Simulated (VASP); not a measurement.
Runs of VASP 6.6.1 on MgZnO2. Symmetry: R-3m, No. 166, trigonal system. Conventional cell: a = 3.044 Å, b = 3.044 Å, c = 14.839 Å, α = 90.00°, β = 90.00°, γ = 120.00°. Zn (site symmetry -3m) has 6 O at 2.17 Å as nearest neighbours. Around Mg (site symmetry -3m) lie 6 O at 2.12 Å. O (site symmetry 3m) is surrounded by 3 Mg at 2.12 Å and 3 Zn at 2.17 Å. The cell comes from a database or a generator and needn't be the stable form of this composition.

| task | level | potentials or basis | k mesh | cutoff (eV) | smearing | cutoff of the response function | frequency points | empty bands | GW scheme | GW iterations | mesh quality | gap on the mesh (eV) | pressure (GPa) | largest force (eV/Å) |
| --- | --- | --- | --- | --- | --- | --- | --- | --- | --- | --- | --- | --- | --- | --- |
| single point | PBE | VASP PAW PBE potentials, release 64 (Zn_GW, Mg_GW, O_GW) | 5 × 5 × 5 | 500 | gaussian 0.02 eV | - | - | - | - | - | coarse | 2.41 | (a) | 0.04 |
| single point | PBE | VASP PAW PBE potentials, release 64 (Zn_GW, Mg_GW, O_GW) | 5 × 5 × 5 | 450 | gaussian 0.02 eV | - | - | - | - | - | coarse | 2.41 | - | 0.04 |
| single point | PBE | VASP PAW PBE potentials, release 64 (Zn, Mg, O) | 10 × 10 × 10 | 520 | fermi-dirac 0.05 eV | - | - | - | - | - | not flagged | 2.37 | -0.5 | 0.01 |
| single point | PBE | VASP PAW PBE potentials, release 64 (Zn_GW, Mg_GW, O_GW) | 4 × 4 × 4 | 500 | gaussian 0.02 eV | - | - | - | - | - | coarse | (b) | -1.6 | 0.03 |

Alike in all rows: no spin polarisation; cell as given.

Q: Estimate the missing entries.

A: (a) -1.7; (b) 2.38.

Caveats: some runs use coarse meshes; the cutoff is under 1.25 times the usual one of these potentials, so pressure, stress and relaxed cells hold a basis-set (Pulay) error (some runs); an odd mesh through Γ misses points on the zone boundary, where band edges often lie (some runs).

Run times: 4 timed runs behind this (PBE single point; inputs of 4 atoms) took 13 s to 6.3 min of wall time each, on one MPI rank of various AMD EPYC and Intel Xeon processors. Launch command: `mpirun -np 1 vasp_std > vasp.out`. The hosts were shared with other jobs, which can slow a run.
